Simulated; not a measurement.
# CdS: the change of energy above lowest point with volume scale

Results calculated with an electronic-structure code, not measured. Free energy against uniform scaling of the volume at fixed shape and fractions; periodic cell, basis, potentials, k mesh and filling as listed.

The cell before it is scaled or strained (space group Fm-3m, No. 225):
```
CdS
1.0
      0.0000     2.7532     2.7532
      2.7532     0.0000     2.7532
      2.7532     2.7532     0.0000
Cd S
1 1
Direct
  0.00000 0.00000 0.00000
  0.50000 0.50000 0.50000
```

Settings of every row: functional PBEsol; dispersion none; potentials PAW; wave cutoff 500 eV; density cutoff 2000 eV; k mesh 6x6x6; k shift 0x0x0; occupations fixed; smearing width 0 eV; spin none.

Limits: coarse k mesh, up to 40 meV an atom off; the cell comes from a prototype or a list of computed structures and needn't be the stable phase.

| row | volume scale | V (Å³/atom) | energy above lowest point (meV/atom) |
| --- | --- | --- | --- |
| 1 | 0.9 | 18.783 | 10.9 |
| 2 | 0.925 | 19.304 | 1.4 |
| 3 | 0.95 | 19.826 | 0 |
| 4 | 0.975 | 20.348 | 5.5 |
| 5 | 1 | 20.87 | ? |
| 6 | 1.025 | 21.391 | 33.7 |
| 7 | 1.05 | 21.913 | 54.7 |
| 8 | 1.075 | 22.435 | 79.5 |
| 9 | 1.1 | 22.957 | 107.5 |

Question: what energy above lowest point should row 5 give?

Worked fit of energy above lowest point. Take u = (V_r/V)^(2/3) − 1 with V_r = 20.869 Å³ an atom, which is twice the finite (Eulerian) strain; such expansions in the strain, on which the Birch-Murnaghan equation of state is built, carry the rest volume and the bulk modulus. The shown rows have u = 0.07273, 0.05334, 0.03477, 0.017, -0.01634, -0.03202, -0.04709, -0.06159. Least squares give energy above lowest point = 17.03 − 852.2 × u + 10263 × u² + 4059 × u³ meV/atom; a parabola predicts inner rows, each left out in turn, worse (root mean square 0.31 against 0.029 meV/atom). All shown rows lie on it to the printed digit. Its lowest point lies at u = 0.0405, or V = 19.66 Å³ an atom, and the curvature there gives the bulk modulus at fixed shape and fractions, B = (4/9)(1 + u)² E″(u)/V = 84.4 GPa. The withheld row has u = -3e-05, so the fit gives 17.03 − 852.2 × (-3e-05) + 10263 × (-3e-05)² + 4059 × (-3e-05)³ = 17.1 meV/atom.

The calculation gave 17.1 meV/atom. The fit meets it to the printed digit.

Run times: 9 timed runs behind this (inputs of 2 atoms) took 0.49 to 0.62 s of wall time each (median 0.53 s), on one thread of Arm Neoverse V2. The hosts were shared with other jobs. The program was a development build.
